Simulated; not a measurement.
# SrCd: strain energy, fitted

SrCd, Pm-3m, a = 3.980 Å. The structure is a COD entry; whether it is the stable form wasn't checked. The program: PBEsol, PAW, 420 eV, Γ-centred 14×14×14 mesh on 2 atoms, Gaussian smearing 0.10 eV; no spin polarisation. Series: uniaxial strain along a, with b, c and atoms relaxed; x is the strain in per cent. y is the free energy over the unstrained cell, V0 = 31.518 Å³/atom.

```
x (%) y (meV/atom)
 -6.0             ?
 -4.0          5.25
 -2.0          1.28
  0.0          0.00
  2.0          1.39
  4.0          5.31
  6.0         11.12
```

Q: Fit y = c2 x² + c3 x³ to the other rows, turn c2 into a modulus, and predict the missing energy.

A: Least squares on the rows shown. y = 0.3237 x² − 0.002004 x³. In eV per unit strain² c2 is 3.237; this is Young's modulus along the axis (E = ½ Y V0 ε²): 2 × 3.237 × 160.2 / (31.518) = 33 GPa. The unstrained cell keeps some stress along the strain, worth a slope of 0.08 meV/atom per %, which the form leaves out. With a term in x⁴ added, the coefficient of x² becomes 0.3473, 7 % more, which shows how far this figure hangs on the form. At x = -6.0 the fit asked for gives 12.09 meV/atom. The run gave 11.72 meV/atom, so the fit is 0.37 meV/atom too high, 3.2 % of the span of the series, against an rms of 0.14 meV/atom on the fitted rows. The row lies outside the fitted range. With a term in x⁴ added, a fit to the same known rows predicts 10.93 meV/atom, which misses by about as much or more on the other side: the known rows don't fix the higher terms.

Wall-clock times with 2 atoms in the input, where recorded: PBEsol single point, 1.9 s on one thread of AMD EPYC 9R45 (Zen 5); PBEsol cell relaxation (6 runs), 57 to 73 s each on one thread of Arm Neoverse V2. Launch command: `dft run input.yaml --threads 1 --pin off --max-ram 2560MiB --backend cpu --events-out ev --progress --plain --runs-dir out`. This isn't a like-for-like benchmark. The hosts were shared with other jobs. The program was a development build.
